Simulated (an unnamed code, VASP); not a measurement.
# Cross-check of GeSb2Te4 between VASP and the unnamed code

Wanted: the spread between two codes on one cell, functional and k mesh. The cell is taken from a series of runs on this material, whose earlier steps may have relaxed, scaled, displaced or heated it; both programs get it as it stands.

Program: the unnamed code. Level of theory: plane waves, with VASP 6.6.1 beside it; HSE06. Results are calculated unless marked as measured.

## (1) Set-up

The structure is trigonal, space group R3m (No. 160). Conventional cell: a = 4.309 Å, b = 4.309 Å, c = 42.942 Å, α = 90.00°, β = 90.00°, γ = 120.00°. Nearest to Ge lie 6 Te at 2.85 to 3.34 Å. Sb has 6 Te at 3.02 to 3.22 Å nearest. Nearest to Sb lie 6 Te at 3.03 to 3.18 Å. Nearest to Te lie 3 Ge at 2.85 Å. Nearest to Te lie 3 Sb at 3.02 Å. Nearest to Te lie 6 Sb at 3.18 to 3.22 Å. Farther neighbours and most contacts between anions are not listed.

## (2) the unnamed code: single point, HSE06

The unnamed code runs on its PAW soft_1 files.

With cell and atoms fixed, the geometry can't cause a difference; cores, projectors, grids and the points listed under the comparison can.

Input file input.yaml:

```yaml
crystal:
  lattice:
    - [2.1547300807, 1.2440339921, 14.3139938474]
    - [-2.1547300807, 1.2440339921, 14.3139938474]
    - [0.0, -2.4880679842, 14.3139938474]
  atoms:
    - { symbol: Ge, position: [0.5722051113, 0.5722051113, 0.5722051113] }
    - { symbol: Sb, position: [0.4247371248, 0.4247371248, 0.4247371248] }
    - { symbol: Sb, position: [0.997714139, 0.997714139, 0.997714139] }
    - { symbol: Te, position: [0.8729391412, 0.8729391412, 0.8729391412] }
    - { symbol: Te, position: [0.1311842555, 0.1311842555, 0.1311842555] }
    - { symbol: Te, position: [0.7105859715, 0.7105859715, 0.7105859715] }
    - { symbol: Te, position: [0.2906332567, 0.2906332567, 0.2906332567] }
kpoints:
  mp_grid: { grid: [4, 4, 4] }
  band_path:
    path:
      - [0.0, 0.0, 0.0]
      - [0.5, 0.5, 0.5]
      - [0.82799106, 0.17200894, 0.5]
      - [0.5, -0.17200894, 0.17200894]
      - [0.5, 0.0, 0.0]
      - [0.33600447, -0.33600447, 0.0]
      - [0.66399553, 0.0, 0.33600447]
      - [0.5, 0.0, 0.5]
      - [0.1, 0.0, 0.0]
      - [0.532799106, 0.467200894, 0.5]
      - [0.033600447, -0.033600447, 0.0]
    npoints: 1
hamiltonian:
  xc: hse06
  pseudopotentials: { kind: paw, paw: { folder: soft_1 } }
scf:
  occupations: { method: fixed }
  n_extra_bands: 6
output:
  eigenvalues: true
```

Run with:

```bash
$ dft run input.yaml --threads 2 --pin off --max-ram 92160MiB --backend cuda --events-out ev --progress --plain --runs-dir out --devices 1 --max-vram 13GiB
```

Numbers of over 12 decimals in the logs are rounded to 6 here.

The log of the run:

```text
basis.fft_grid_basis auto: the FFT boxes are laid along the combinations [[1, 0, -1], [0, 1, -1], [0, 0, 1]] of the cell's own vectors, 4.309, 4.309 and 14.529 Å long. The dense box has 30×30×100 points. Along the cell's own vectors, as sized, it would have 100×100×100, 11.11 times as many. Of the 6 symmetry operations that the crystal satisfies within crystal.symmetry.tolerance (time reversal apart; of a slab, those [...]
scf.n_extra_bands = 6 over 54 filled bands (N_el = 108.0): the run solves 60 bands
GPUs: using 1 of 1 available (devices: 1).
Engine: dft, x86_64-unknown-linux-gnu
Pseudopotentials: kind: paw
Pseudopotential: Ge, paw, valence charge 14, recommended cutoff 420 eV (normal), soft_1/Ge.paw
Pseudopotential: Sb, paw, valence charge 15, recommended cutoff 420 eV (normal), soft_1/Sb.paw
Pseudopotential: Te, paw, valence charge 16, recommended cutoff 420 eV (normal), soft_1/Te.paw
Functional definition: HSE06
  parameter a = 0.25
  parameter omega = 0.11/bohr
  exchange = pbe_x - a*pbe_x_sr(omega) + a*exact_x_sr(omega)
  correlation = pbe_c
davidson cushion auto → on  (no smearing: the cushion is to keep the highest requested band from converging to the state above it; pin scf.eigensolver.cushion to override)
device memory: the entry about to start is reckoned to put 2.9 GiB on a device that reports 47.6 GiB free (of which the cap on the GPU budget leaves the run 13.0 GiB)
GPU FFT provider: cuFFT
GPU libraries: cuBLAS 13.8.2, cuFFT 12.4.0, cuSOLVER 12.3.4
Crystal: 7 atoms, lattice volume = 230.217 Å³
Basis set: ecut = 420 eV, 4451 PW (Γ), FFT grids on a1−a3, a2−a3, a3
Bands: 60, of which v1, the nominal top of the filled ones, is band 54 counted from 1 (53 counted from 0)
Symmetry: 6 space group operations
Space group: R3m (ITA 160), of the structure as read, at distance tolerance 6.1e-5 Å
k-points: 13 of 64 (time reversal used)
Non-local potential: Ge, projectors of the file, l = 0: 2, l = 1: 2, l = 2: 3, l = 3: 1
Non-local potential: Sb, projectors of the file, l = 0: 2, l = 1: 2, l = 2: 2, l = 3: 1
Non-local potential: Te, projectors of the file, l = 0: 2, l = 1: 2, l = 2: 2, l = 3: 1
PAW form: soft (Blöchl's): semilocal exchange-correlation on the pseudo side does not see the compensation charge
PAW frozen core: Ge, regenerated for the run's functional, and the local potential with it (the file was generated under x = pbe(κ = 0.804, μ = 0.219515), c = pbe(β = 0.066725))
PAW frozen core: Sb, regenerated for the run's functional, and the local potential with it (the file was generated under x = pbe(κ = 0.804, μ = 0.219515), c = pbe(β = 0.066725))
PAW frozen core: Te, regenerated for the run's functional, and the local potential with it (the file was generated under x = pbe(κ = 0.804, μ = 0.219515), c = pbe(β = 0.066725))
PAW one-centre angular grid: Ge, 590 points (default); XC on 64 Gauss nodes
PAW one-centre angular grid: Sb, 590 points (default); XC on 64 Gauss nodes
PAW one-centre angular grid: Te, 590 points (default); XC on 64 Gauss nodes
Initial density: superposition of atomic densities (chi_scale 0.1, normalization cell, long waves kept (reshape's long-wave potential 0.11 eV rms))
Initial wavefunctions: pseudopotential atomic-orbital guess
GPU buffer pool allocated for 90000 grid points (all kernels)
GPU transforms: local potential and band sums: pruned to the plane-wave sphere, on 30×30×100
Functional: x = pbe(κ = 0.804, μ = 0.219515), c = pbe(β = 0.066725), warm-up for x = pbe(κ = 0.804, μ = 0.219515) + 0.25 (exact − pbe) at short range (hse, ω = 0.207870 Å⁻¹), c = pbe(β = 0.066725); HSE06 as pw.x's `hse` composes it (authors' and Libxc's form: `xc: wpbeh`)
SCF iter   1: F=—  HF=-45185.137735 eV  |F-HF|=—  |Δ(HF+E_count)|=         —  Δρ=1.49e-2  dr2=2.00e0  ethr=1.00e-1  ⟨swp⟩=4.3  Hψ=2043  notcnv=0
preconditioner: auto → none  [insulator: Δε(μ)=0.570 eV  Ē_g=7.181 eV  n_scr=58 (ndim 8)  ℏωp=15.1 eV  f_vac=0.018]
SCF iter   2: F=—  HF=-45188.401064 eV  |F-HF|=—  |Δ(HF+E_count)|=    3.26e0  Δρ=3.10e-2  dr2=6.12e1  ethr=1.85e-3  ⟨swp⟩=6.1  Hψ=2303  notcnv=0  defer=3
SCF iter   3: F=—  HF=-45185.474847 eV  |F-HF|=—  |Δ(HF+E_count)|=    2.93e0  Δρ=1.05e-2  dr2=4.10e0  ethr=1.85e-3  ⟨swp⟩=4.3  Hψ=2019  notcnv=0
SCF iter   4: F=—  HF=-45185.208500 eV  |F-HF|=—  |Δ(HF+E_count)|=   2.66e-1  Δρ=6.18e-3  dr2=3.85e-1  ethr=1.85e-3  ⟨swp⟩=2.9  Hψ=1750  notcnv=0
SCF iter   5: F=—  HF=-45185.192078 eV  |F-HF|=—  |Δ(HF+E_count)|=   1.64e-2  Δρ=3.60e-3  dr2=4.32e-1  ethr=3.57e-4  ⟨swp⟩=3.2  Hψ=1796  notcnv=0
[...]
SCF iter   9: F=—  HF=-45185.162513 eV  |F-HF|=—  |Δ(HF+E_count)|=   1.23e-4  Δρ=2.39e-4  dr2=1.30e-4  ethr=1.19e-6  ⟨swp⟩=3.0  Hψ=1858  notcnv=0
SCF iter  10: F=—  HF=-45185.162497 eV  |F-HF|=—  |Δ(HF+E_count)|=   1.53e-5  Δρ=1.04e-4  dr2=4.03e-5  ethr=1.20e-7  ⟨swp⟩=3.4  Hψ=2111  notcnv=0
SCF iter  11: F=-45185.162493 eV  HF=-45185.162494 eV  |F-HF|=1.23e-6  |Δ(HF+E_count)|=   2.90e-6  Δρ=3.81e-5  dr2=2.53e-6  ethr=3.73e-8  ⟨swp⟩=3.1  Hψ=1863  notcnv=0
SCF 1 stopped early in 11 iterations: F = -45185.162493 eV  dr2 = 2.53e-6
  greatest PAW one-centre occupation: 0.998 electrons in one spin orbital (limit 2), on the Ge atom at site 0 (counted from 0), in its partial waves of l = 2
device memory: the entry about to start is reckoned to put 3.8 GiB (of the 3.9 GiB reckoned in all, the device holds 0.1 GiB already) on a device that reports 47.4 GiB free (of which the cap on the GPU budget leaves the run 12.9 GiB)
GPU FFT provider: cuFFT
GPU libraries: cuBLAS 13.8.2, cuFFT 12.4.0, cuSOLVER 12.3.4
Initial density: handed on by an earlier stage of this run
Initial wavefunctions: those handed on with the density
GPU buffer pool allocated for 90000 grid points (all kernels)
GPU transforms: local potential and band sums: pruned to the plane-wave sphere, on 30×30×100
Functional: x = pbe(κ = 0.804, μ = 0.219515) + 0.25 (exact − pbe) at short range (hse, ω = 0.207870 Å⁻¹), c = pbe(β = 0.066725); HSE06 as pw.x's `hse` composes it (authors' and Libxc's form: `xc: wpbeh`)
Exchange kernel: α = 0.2500, screened, ω = 0.2079 Å⁻¹, Wigner–Seitz truncation, v(0) = 1040.7563 eV·Å³, q-mesh 4×4×4, nearest image of the exchange supercell L = 17.24 Å, pair-density grid 25×25×96, without the augmentation charges, whose exchange is taken in its separable form by FFT convolution over the k-point mesh (the finest that the files' search goes to), smooth part of the exact exchange by density-matrix convolution in up to 8.79 GiB of GPU memory as planned if the GPU has room (build and FFT work areas not counted)
Frozen-core exchange: fock
SCF iter   1: F=—  HF=-45211.816292 eV  |F-HF|=—  |Δ(HF+E_count)|=         —  Δρ=4.51e-3  dr2=1.00e-1  ethr=2.34e-8  ⟨swp⟩=10.5  Hψ=4859  notcnv=0
preconditioner: auto → none  [insulator: Δε(μ)=0.505 eV  Ē_g=8.122 eV  n_scr=58 (ndim 8)  ℏωp=15.1 eV  f_vac=0.029]
SCF iter   2: F=—  HF=-45211.792017 eV  |F-HF|=—  |Δ(HF+E_count)|=   2.43e-2  Δρ=1.36e-3  dr2=1.49e-2  ethr=2.34e-8  ⟨swp⟩=7.0  Hψ=4186  notcnv=0
[...]
SCF iter   6: F=—  HF=-45211.812921 eV  |F-HF|=—  |Δ(HF+E_count)|=   1.22e-3  Δρ=2.42e-4  dr2=5.49e-4  ethr=2.34e-8  ⟨swp⟩=5.0  Hψ=2770  notcnv=0
SCF iter   7: F=-45211.812812 eV  HF=-45211.812816 eV  |F-HF|=3.62e-6  |Δ(HF+E_count)|=   1.06e-4  Δρ=4.60e-5  dr2=1.63e-5  ethr=2.34e-8  ⟨swp⟩=4.3  Hψ=2537  notcnv=0
SCF 2 stopped early in 7 iterations: F = -45211.812812 eV  dr2 = 1.63e-5
hybrid outer 1: dexx = +2.677e-2 eV, tail = 1.87e-4 eV
GPU FFT provider: cuFFT
GPU libraries: cuBLAS 13.8.2, cuFFT 12.4.0, cuSOLVER 12.3.4
GPU buffer pool allocated for 90000 grid points (all kernels)
GPU transforms: local potential and band sums: pruned to the plane-wave sphere, on 30×30×100
Exchange kernel: α = 0.2500, screened, ω = 0.2079 Å⁻¹, Wigner–Seitz truncation, v(0) = 1040.7563 eV·Å³, q-mesh 4×4×4, nearest image of the exchange supercell L = 17.24 Å, pair-density grid 25×25×96, without the augmentation charges, whose exchange is taken in its separable form by FFT convolution over the k-point mesh (the finest that the files' search goes to), smooth part of the exact exchange by density-matrix convolution in up to 8.79 GiB of GPU memory as planned if the GPU has room (build and FFT work areas not counted)
Frozen-core exchange: fock
SCF iter   1: F=—  HF=-45211.811912 eV  |F-HF|=—  |Δ(HF+E_count)|=         —  Δρ=5.03e-5  dr2=9.05e-6  ethr=8.67e-7  ⟨swp⟩=3.2  Hψ=1784  notcnv=0
preconditioner: auto → none  [insulator: Δε(μ)=0.472 eV  Ē_g=8.112 eV  n_scr=58 (ndim 8)  ℏωp=15.1 eV  f_vac=0.029]
SCF iter   2: F=—  HF=-45211.811914 eV  |F-HF|=—  |Δ(HF+E_count)|=   2.61e-6  Δρ=2.93e-5  dr2=2.62e-5  ethr=7.61e-9  ⟨swp⟩=4.0  Hψ=2470  notcnv=0
SCF iter   3: F=—  HF=-45211.811912 eV  |F-HF|=—  |Δ(HF+E_count)|=   2.02e-6  Δρ=1.83e-5  dr2=6.25e-6  ethr=7.61e-9  ⟨swp⟩=3.9  Hψ=1892  notcnv=0
iter 4 solved again at ethr=4.38e-10 eV; its pass at ethr=5.02e-9 eV (dr2=4.73e-7 eV) is discarded
SCF iter   4: F=—  HF=-45211.811912 eV  |F-HF|=—  |Δ(HF+E_count)|=   4.76e-7  Δρ=7.48e-6  dr2=1.18e-6  ethr=4.38e-10  ⟨swp⟩=2.8  Hψ=3450  notcnv=0
SCF iter   5: F=—  HF=-45211.811915 eV  |F-HF|=—  |Δ(HF+E_count)|=   3.52e-6  Δρ=9.43e-6  dr2=8.53e-7  ethr=4.38e-10  ⟨swp⟩=5.4  Hψ=2502  notcnv=0
SCF iter   6: F=—  HF=-45211.811915 eV  |F-HF|=—  |Δ(HF+E_count)|=   6.66e-8  Δρ=4.84e-6  dr2=9.47e-7  ethr=4.38e-10  ⟨swp⟩=3.9  Hψ=1915  notcnv=0
SCF iter   7: F=-45211.811915 eV  HF=-45211.811915 eV  |F-HF|=4.29e-8  |Δ(HF+E_count)|=   7.21e-8  Δρ=2.50e-6  dr2=7.73e-8  ethr=4.38e-10  ⟨swp⟩=3.5  Hψ=1774  notcnv=0
SCF 3 converged in 7 iterations: F = -45211.811915 eV  dr2 = 7.73e-8
hybrid outer 2: dexx = +4.052e-6 eV, tail = 2.31e-7 eV, Δε = 2.78e-3 eV (about 1.53e-4 eV left of the loop's levels)
device memory: the entry about to start is reckoned to put 1.5 GiB on a device that reports 43.6 GiB free (of which the cap on the GPU budget leaves the run 13.0 GiB)
NSCF: frozen V_eff on 11 k-points
hybrid SCF converged: 2 outer / 14 inner (+11 warm-up), last move |dexx| = 4.05e-6 eV, tail = 2.31e-7 eV
Stability not checked: this state was not tested for a lower state beside it, because the functional holds exact exchange (a hybrid, or Hartree-Fock), whose exchange loop this test does not read (fock_operator; see scf.lower_state_search)
Free energy (F): -45211.811915 eV
Frozen-core exchange: fock
Harris-Foulkes:  -45211.811915 eV  (|F-HF|=4.29e-8)
Internal energy: -45211.811915 eV  (E = F + TS)
E sigma→0 (E₀):  -45211.811915 eV
Fermi energy:    8.246679 eV
--- Per-component energies (eV) ---
  E_band       = -1844.851839
  E_kinetic    = 1093.071225
  E_local      = -12635.033185  (includes V_loc(G=0)·N_el)
  E_nonlocal   = 1238.762613
  E_hartree    = 5954.361578
  E_xc         = -611.505737
  E_vxc        = -524.920948  (∫ρ·V_xc dr)
  E_exx        = -314.838473  (= α·E_x^exact, valence–valence)
  E_paw        = -29629.430221  (= ΣΔE_a)
  E_vpaw       = -2295.785281  (= ΣTr[D̂ρ^β])
  E_aug_tail   = 0.000652  (compensation charges beyond the density's cutoff)
  E_ewald      = -10306.162838
  E_core_change = -1.037528  (= ΣΔE_core)
  E_smearing   = -0.000000  (= −TS)
  E_closure    = -0.000000  (closes the sum)
  Σ components = -45211.811915   (vs F -45211.811915, Δ=-7.28e-12)
--- Band table (eV; the first three rows and the last of 13) ---
  k-point 0: bands = [... 50 lower, 6.7412, 6.7412, 7.3114, 8.1208, 8.7829, 8.9199, 8.9199, 9.9208, ... 2 higher]
  k-point 1: bands = [... 50 lower, 6.2553, 6.7332, 7.3142, 7.6884, 9.3194, 9.4806, 9.8846, 10.5070, ... 2 higher]
  k-point 2: bands = [... 50 lower, 6.2564, 6.4459, 6.6540, 7.0339, 9.2663, 9.3464, 9.6447, 10.4588, ... 2 higher]
  k-point 12: bands = [... 50 lower, 6.8209, 6.8209, 6.9719, 8.2467, 8.7193, 8.8629, 8.8629, 9.9960, ... 2 higher]
```

Wall time 90 s (1 × NVIDIA H100 80GB HBM3 (shared by up to 6 runs) with 2 threads of AMD EPYC 7R13 (Zen 3), shared host); peak memory 2.2 GiB.

In the SCF lines HF is the Harris–Foulkes energy and dr2 the Hartree energy of the density residual, in eV; the loop may stop once dr2 is under the threshold and the program's other checks hold. Hψ counts applications of the Hamiltonian.

[end of part 1 of 2]

[Lines on the potential files, build, host, timing and source positions are cut from VASP's logs without a mark.]

[Logs are printed without paths, hosts, clocks, repeated set-up lines and the standing remarks that a program may print on its own settings, such as how far it seeks lower states.]

[Hosts, paths, dates, database ids (printed as entryN), source tags and the programs' standing remarks are cut or masked in the printed files.]

[VASP runs that did not converge can be left out without a line of their own.]
